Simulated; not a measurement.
The calculation used an electronic-structure code, DFT PBE, scalar-relativistic, plane waves, PAW. All cells share a 420 eV cutoff and Γ-centred k meshes spaced about 0.3 Å⁻¹ or finer (0.25 for metals, 2π included). No spin polarisation. Cell and atoms relax within the symmetry of the start, first on a coarse mesh.

One candidate of a structure search for TaSi2 was a cell proposed by chemical analogy (I4/mmm), with a guessed size:

```
Ta Si
1.0
    -1.66000    1.66000    4.07500
     1.66000   -1.66000    4.07500
     1.66000    1.66000   -4.07500
Ta Si
1 2
Direct
  0.00000 0.00000 0.00000
  0.33330 0.33330 0.00000
  0.66670 0.66670 0.00000
```

Problem. What does it relax into?

Solution. It goes from I4/mmm at 15.0 Å³/atom to I4/mmm at 14.8 Å³/atom, and is of the MoSi2 (C11b) type. Conventional cell: a = 3.284 Å, c = 8.212 Å. Ta has 10 Si at 2.70–2.72 Å and 4 Ta at 3.28 Å; Si is surrounded by 5 Si at 2.68–2.76 Å, 5 Ta at 2.70–2.72 Å and 4 Si at 3.28 Å.

```cif
data_structure
_symmetry_space_group_name_H-M 'I4/mmm'
_symmetry_Int_Tables_number 139
_cell_length_a 3.2837
_cell_length_b 3.2837
_cell_length_c 8.2120
_cell_angle_alpha 90.000
_cell_angle_beta 90.000
_cell_angle_gamma 90.000
_cell_volume 88.54
loop_
_atom_site_label
_atom_site_type_symbol
_atom_site_symmetry_multiplicity
_atom_site_Wyckoff_symbol
_atom_site_fract_x
_atom_site_fract_y
_atom_site_fract_z
_atom_site_occupancy
Ta1 Ta 2 a 0.00000 0.00000 0.00000 1
Si1 Si 4 e 0.00000 0.00000 0.33176 1
```

Problem. How far does this end lie above the lowest TaSi2 cell of the search, and what is that cell?

Solution. It lies 70 meV/atom above the lowest cell, into which a cell as deposited in COD also relaxes. Space group P6_222 (No. 180), hexagonal, a = 4.806 Å, c = 6.597 Å. Around Ta lie 10 Si at 2.62–2.84 Å and 4 Ta at 3.26 Å; around Si lie 3 Si at 2.57–2.65 Å, 5 Ta at 2.62–2.84 Å, 2 Si at 2.84 Å, 2 Si at 3.18 Å and 2 Si at 3.34 Å. Counting Si atoms around Ta (those within 1.25 times the shortest such distance or 1.15 times the sum of covalent radii), the guess's end and the lowest cell both have Ta 10. The lowest cell has 14.7 Å³/atom and no gap on its mesh; the guess's end has none either. The guess's end came back after random moves of its atoms, so it may be a metastable form.

These runs have no spin–orbit coupling, which can matter for Ta. Forms with larger cells weren't tried and may lie lower. Some structure types and database cells were kept out of the candidates from the start, so a known form may be missing.

Run times: 5 of the runs behind this (PBE cell relaxation; inputs of 3 to 9 atoms) needed 4.2 to 28 s of wall time each (median 19 s), on one thread of AMD EPYC 9R45 (Zen 5). Launch command: `dft run input.yaml --threads 1 --pin off --max-ram 2560MiB --backend cpu --events-out ev --progress --plain --runs-dir out`. The hosts were shared, so the times are rough. The program was a development build.
